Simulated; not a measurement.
SnS: the effect of functional

SnS:

```
Sn S
1.0
     0.00000    2.90000    2.90000
     2.90000    0.00000    2.90000
     2.90000    2.90000    0.00000
Sn S
1 1
Direct
  0.50000 0.50000 0.50000
  0.00000 0.00000 0.00000
```

Measurements of this composition are mostly on another form, of space group No. 62.

Alike in all runs:

| Quantity | Value |
| --- | --- |
| Program | unnamed code |
| Task | band structure |
| Potentials or basis | all-electron LAPW, scalar-relativistic |
| Basis error allowed | 0.001 eV/atom |
| k mesh | 8 × 8 × 8 |
| Occupations | fermi-dirac, width 0.05 eV |
| Spin | no spin polarisation |

```csv
functional,cutoff,pressure (GPa)
LDA,182 eV (chosen from the basis error),-3.4
PBE,181 eV (chosen from the basis error),?
PBEsol,181 eV (chosen from the basis error),-1.8
RPBE,181 eV (chosen from the basis error),3.1
revPBE,181 eV (chosen from the basis error),2.6
BLYP,182 eV (chosen from the basis error),5.6
```

Task: What does the run with functional PBE give?

Result: Pressure 1.3 GPa.

Timing: 6 timed runs behind this (inputs of 2 atoms) took 9.1 to 9.6 s of wall time each (median 9.4 s), on one thread of Arm Neoverse V1. The hosts were shared with other jobs. The program was a development build.
